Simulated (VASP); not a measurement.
Write the native input for VASP 6.6.1 that does the following.

```
Task                   : single point
Functional             : PBE
Potentials or basis    : VASP PAW PBE potentials, release 64 (Ga_d, N)
Cutoff                 : 520 eV
k mesh                 : 11 × 11 × 11
Occupations            : fermi-dirac, width 0.05 eV
Spin                   : no spin polarisation
Further INCAR settings : ALGO = Normal; EDIFF = 1e-07; NBANDS = 16
```

The structure of GaN lies in POSCAR:

```
GaN
1.0
    0.0000000000      2.1352350000      2.1352350000
    2.1352350000      0.0000000000      2.1352350000
    2.1352350000      2.1352350000      0.0000000000
Ga N
1 1
Direct
   -0.0091170000      0.0127030000      0.0004560000
    0.5039650000      0.4769210000      0.5061920000
```

The cell comes from a database or a generator and needn't be the stable form of this composition.

The cell isn't the ideal one: atoms moved at random, drawn with an rms of 0.05 Å.

These files were run (other wordings do the same):

INCAR

```
SYSTEM = GaN
PREC     = Accurate       ! precision mode
ENCUT    = 520            ! plane-wave cutoff, eV
EDIFF    = 1E-7           ! SCF threshold, eV
ISMEAR   = -1             ! smearing method
SIGMA    = 0.05           ! smearing width, eV
LREAL    = .False.        ! projectors in reciprocal space
LASPH    = .True.         ! aspherical terms in the spheres
NELM     = 100            ! most SCF steps
ALGO     = Normal         ! electronic algorithm
ISIF     = 2              ! what is computed and relaxed
LWAVE    = .False.        ! write WAVECAR
LCHARG   = .True.         ! write CHGCAR
GGA      = PE             ! functional
LELF     = .True.         ! ELF
LVHAR    = .True.       
NBANDS   = 16             ! bands
```

KPOINTS

```
regular mesh
0
Gamma
  11 11 11
  0 0 0
```

Potentials or basis: VASP PAW PBE potentials, release 64 (Ga_d, N).

Run with:

```console
$ cat potpaw_PBE.64/Ga_d/POTCAR potpaw_PBE.64/N/POTCAR > POTCAR
$ mpirun -np 1 vasp_std > vasp.out
```

Results of the run:

```yaml
Pressure: 1.3 GPa
Largest_force: 0.177 eV/Å
Band_gap_on_the_k_mesh: 0.56 eV, indirect (least direct gap 2.33 eV)
```

Caveat: an odd mesh through Γ misses points on the zone boundary, where band edges often lie.

It took 2.7 min on 1 thread of Intel(R) Xeon(R) Platinum 8375C CPU @ 2.90GHz (Ice Lake), on a shared host, peak memory 0.31 GiB.
